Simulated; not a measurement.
A relaxation computed with an electronic-structure code, from input to last step.

```yaml
crystal:
  lattice:
    - [2.3843628463, 1.3766125312, 4.8873264018]
    - [-2.3843628463, 1.3766125312, 4.8873264018]
    - [0.0, -2.7532250624, 4.8873264018]
  atoms:
    - { symbol: Li, position: [0.0, 0.0, 0.0] }
    - { symbol: Li, position: [0.4043828966, 0.4043828966, 0.4043828966] }
    - { symbol: Li, position: [0.5956171034, 0.5956171034, 0.5956171034] }
    - { symbol: In, position: [0.7915572291, 0.7915572291, 0.7915572291] }
    - { symbol: In, position: [0.2084427709, 0.2084427709, 0.2084427709] }
basis:
  ecutwfc: 420
kpoints:
  mp_grid: { grid: [9, 9, 9] }
hamiltonian:
  xc: pbesol
scf:
  occupations: { method: gaussian, width: 0.1 }
output:
  forces: true
  stress: true
  eigenvalues: true
relax:
  adjacent_minimum: "off"
  f_tol: 0.005
  max_steps: 50
  cell: { stress_tol: 0.05 }
```

```bash
dft run input.yaml --threads 1 --pin off --max-ram 2560MiB --backend cpu --events-out ev --progress --plain --runs-dir out
```

Computed with an electronic-structure code, DFT PBEsol, scalar-relativistic, plane waves, PAW.

Of 6 frames 6 are shown, positions in Å and forces in eV/Å; the SCF threshold varies from step to step. Steps run on the plane waves of an earlier cell, with a Pulay correction in the pressure. The basis is chosen afresh for the last frame, the zero of the energies, and at times for earlier ones too; energy and pressure step there, also at an unchanged geometry.

```xyz
5
Lattice="2.3844 1.3766 4.8873 -2.3844 1.3766 4.8873 0.0000 -2.7532 4.8873" Properties=species:S:1:pos:R:3:forces:R:3 pbc="T T T" step=1 free_energy_over_end_meV_per_atom=4.36 pressure_GPa=-1.47
Li    0.0000    0.0000    0.0000    0.0000    0.0000    0.0000
Li    0.0000    0.0000    5.9291    0.0000    0.0000    0.0136
Li    0.0000    0.0000    8.7329    0.0000    0.0000   -0.0136
In    0.0000    0.0000   11.6058    0.0000    0.0000    0.1100
In    0.0000    0.0000    3.0562    0.0000    0.0000   -0.1100
5
Lattice="2.3354 1.3483 4.8007 -2.3354 1.3483 4.8007 0.0000 -2.6967 4.8007" Properties=species:S:1:pos:R:3:forces:R:3 pbc="T T T" step=2 free_energy_over_end_meV_per_atom=1.83 pressure_GPa=0.74
Li    0.0000    0.0000    0.0000    0.0000    0.0000    0.0000
Li    0.0000    0.0000    5.8257    0.0000    0.0000   -0.0499
Li    0.0000    0.0000    8.5765    0.0000    0.0000    0.0499
In    0.0000    0.0000   11.4523    0.0000    0.0000   -0.1855
In    0.0000    0.0000    2.9499    0.0000    0.0000    0.1855
5
Lattice="2.3478 1.3555 4.8272 -2.3478 1.3555 4.8272 0.0000 -2.7110 4.8272" Properties=species:S:1:pos:R:3:forces:R:3 pbc="T T T" step=3 free_energy_over_end_meV_per_atom=-0.04 pressure_GPa=-0.03
Li    0.0000    0.0000    0.0000    0.0000    0.0000    0.0000
Li    0.0000    0.0000    5.8460    0.0000    0.0000    0.0293
Li    0.0000    0.0000    8.6355    0.0000    0.0000   -0.0293
In    0.0000    0.0000   11.4770    0.0000    0.0000    0.0222
In    0.0000    0.0000    3.0044    0.0000    0.0000   -0.0222
5
Lattice="2.3494 1.3564 4.8206 -2.3494 1.3564 4.8206 0.0000 -2.7129 4.8206" Properties=species:S:1:pos:R:3:forces:R:3 pbc="T T T" step=4 free_energy_over_end_meV_per_atom=-0.10 pressure_GPa=-0.03
Li    0.0000    0.0000    0.0000    0.0000    0.0000    0.0000
Li    0.0000    0.0000    5.8496    0.0000    0.0000   -0.0091
Li    0.0000    0.0000    8.6121    0.0000    0.0000    0.0091
In    0.0000    0.0000   11.4635    0.0000    0.0000   -0.0001
In    0.0000    0.0000    2.9982    0.0000    0.0000    0.0001
5
Lattice="2.3480 1.3556 4.8228 -2.3480 1.3556 4.8228 0.0000 -2.7112 4.8228" Properties=species:S:1:pos:R:3:forces:R:3 pbc="T T T" step=5 free_energy_over_end_meV_per_atom=-0.11 pressure_GPa=0.01
Li    0.0000    0.0000    0.0000    0.0000    0.0000    0.0000
Li    0.0000    0.0000    5.8494    0.0000    0.0000   -0.0010
Li    0.0000    0.0000    8.6189    0.0000    0.0000    0.0010
In    0.0000    0.0000   11.4694    0.0000    0.0000   -0.0007
In    0.0000    0.0000    2.9989    0.0000    0.0000    0.0007
5
Lattice="2.3480 1.3556 4.8228 -2.3480 1.3556 4.8228 0.0000 -2.7112 4.8228" Properties=species:S:1:pos:R:3:forces:R:3 pbc="T T T" step=6 free_energy_over_end_meV_per_atom=0.00 pressure_GPa=0.01
Li    0.0000    0.0000    0.0000    0.0000    0.0000    0.0000
Li    0.0000    0.0000    5.8494    0.0000    0.0000   -0.0010
Li    0.0000    0.0000    8.6189    0.0000    0.0000    0.0010
In    0.0000    0.0000   11.4694    0.0000    0.0000   -0.0007
In    0.0000    0.0000    2.9989    0.0000    0.0000    0.0007
```

The run took 91 s on 1 thread of Intel(R) Xeon(R) Platinum 8175M CPU @ 2.50GHz (Skylake/Cascade Lake) (shared host), peak memory 0.63 GiB.